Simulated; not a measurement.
## Notes on KH$_{2}$N

```xyz
8
Lattice="4.6542 0.0000 0.0000 0.0000 3.9621 0.0000 -0.6382 0.0000 6.2833" Properties=species:S:1:pos:R:3 pbc="T T T"
H     0.7881    0.1585    5.5293
H     3.2279    2.1395    0.7540
H     3.2279    3.8036    0.7540
H     0.7881    1.8226    5.5293
K     0.8729    0.9905    1.8536
K     3.1431    2.9716    4.4297
N     0.8485    0.9905    4.8884
N     3.1675    2.9716    1.3949
```

Single point with PBE, no spin polarisation. Cutoff 420 eV, PAW datasets, 6×7×4 Γ-centred k mesh, fermi-dirac filling (width 0.0799 eV).

Electronic structure: The gap is 1.84 eV, direct at the points sampled.
Formation energy: -0.32 eV an atom against the elements' usual phases (free molecules for gases, crystals otherwise, with no correction for O₂ or N₂), so it is bound against them; other compounds may still compete. Relaxing would lower it.
Stress: The pressure is -2.5 GPa (compression positive), so with the atoms held at these fractions the cell would first shrink; the forces are large, so a full relaxation may end otherwise. The principal stresses -4.9, -2.1, -0.5 GPa differ, so its shape would change too.
Forces: The largest is on H1 (and as large on other atoms): 0.88 eV/Å, components (0.12, 0.83, -0.28). It makes 19° with the line to a nearest neighbour, N7 at 1.05 Å, pointing towards it.
Charges: Bader charges in e: K +0.82, H +0.25, N -1.32. In the mean K gives up most and N takes most.
Contacts: H–N at 1.05 Å: least valence density 2.06 e/Å³ and ELF 0.97 there, a shared, covalent-like contact. K–H at 2.79 Å: least valence density 0.05 e/Å³ and ELF 0.02 there, a closed-shell (ionic or weak) contact. K–N at 3.03 Å: least valence density 0.08 e/Å³ and ELF 0.04 there, a closed-shell (ionic or weak) contact. These are pseudo-fields; inside the PAW spheres they differ from the all-electron ones.
Band edges: Within 0.7 eV of the edges, the states project mainly on N p (92 %) below the gap and on K s (59 %) and N s (20 %) above it.

Origin: a database entry at a rescaled volume.

Time and hardware: the run behind this (8 atoms in its input) took 85 s of wall time on one thread (processor not recorded). The program was a development build.
